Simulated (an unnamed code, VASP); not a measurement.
**Hf2S: VASP beside the unnamed code**

Contents of INCAR:

```
SYSTEM = Hf2S
ALGO = Normal ; EDIFF = 1E-7
EDIFFG = -0.01 ; ENCUT = 600
GGA = PS ; IBRION = 2
ISIF = 3 ; ISMEAR = 0
LASPH = .True. ; LCHARG = .False.
LREAL = .False. ; LWAVE = .False.
NELM = 100 ; NSW = 80
PREC = Accurate ; SIGMA = 0.1
```

Contents of KPOINTS:

```
k-points
0
Gamma
  12 12 4
  0 0 0
```

The input POSCAR:

```
Hf2S
1.0
    3.3742737662      0.0000000000      0.0000000000
   -1.6871368831      2.9222068008      0.0000000000
    0.0000000000      0.0000000000     11.7174070300
Hf S
4 2
Direct
    0.6666666667      0.3333333333      0.8998116400
    0.3333333333      0.6666666667      0.3998116400
    0.6666666667      0.3333333333      0.6001883600
    0.3333333333      0.6666666667      0.1001883600
    0.0000000000      0.0000000000      0.7500000000
    0.0000000000      0.0000000000      0.2500000000
```

Input for the unnamed code:

```yaml
crystal:
  lattice:
    - [3.3742737662, 0.0, 0.0]
    - [-1.6871368831, 2.9222068008, 0.0]
    - [0.0, 0.0, 11.71740703]
  atoms:
    - { symbol: Hf, position: [0.6666666667, 0.3333333333, 0.89981164] }
    - { symbol: Hf, position: [0.3333333333, 0.6666666667, 0.39981164] }
    - { symbol: Hf, position: [0.6666666667, 0.3333333333, 0.60018836] }
    - { symbol: Hf, position: [0.3333333333, 0.6666666667, 0.10018836] }
    - { symbol: S, position: [0.0, 0.0, 0.75] }
    - { symbol: S, position: [0.0, 0.0, 0.25] }
basis:
  ecutwfc: 420
kpoints:
  mp_grid: { grid: [12, 12, 4] }
hamiltonian:
  xc: pbesol
scf:
  occupations: { method: gaussian, width: 0.1 }
output:
  forces: true
  stress: true
  eigenvalues: true
relax:
  adjacent_minimum: "off"
  f_tol: 0.01
  max_steps: 60
  cell: { stress_tol: 0.05 }
```

Alike in both runs: task relaxation of cell and atoms; functional PBEsol; k mesh 12 × 12 × 4; occupations gaussian, width 0.1 eV; no spin polarisation.

|  | VASP | unnamed code |
| --- | --- | --- |
| version | VASP 6.6.1 | unnamed code |
| potentials or method | VASP PAW PBE potentials, release 64 (Hf_pv, S) | scalar-relativistic, plane waves, PAW |
| plane-wave cutoff (eV) | 600 | 420 |
| valence electrons in the cell | 52 | 116 |

|  | VASP | unnamed code | unnamed code less VASP |
| --- | --- | --- | --- |
| gap on the k mesh at the Fermi level, each at its own relaxed structure (eV) | none | none | - |
| relaxed volume (Å³/atom) | 18.80 | 18.85 | +0.058 |
| relaxed cell length with the largest relative difference (Å) | 3.341 | 3.346 | +0.0048 |
| energy change over the relaxation (meV/atom) | -6 | -5 | +1.2 |

A gap of «none» marks a metal or a gap that the smearing closes. The two sets of potentials don't hold the same shells in valence.

Caveats: the PAW data sets were made with another functional, which shifts forces and pressure a little (VASP). Spin-orbit coupling is left out, which matters for the levels of Hf.

Run times:

|  | VASP | unnamed code |
| --- | --- | --- |
| wall time | not given | 149 s |
| run on | 1 core | 1 thread |
| processor | Intel Xeon 6975P-C (Granite Rapids) | Arm Neoverse V2 |
| launch command | `mpirun -np 1 vasp_std > vasp.out` | `dft run input.yaml --threads 1 --pin off --max-ram 2560MiB --backend cpu --events-out ev --progress --plain --runs-dir out` |

Each run was timed once on a shared host, so it is rough. The unnamed code's time covers its whole relaxation, of 6 steps. The unnamed code was a development build.
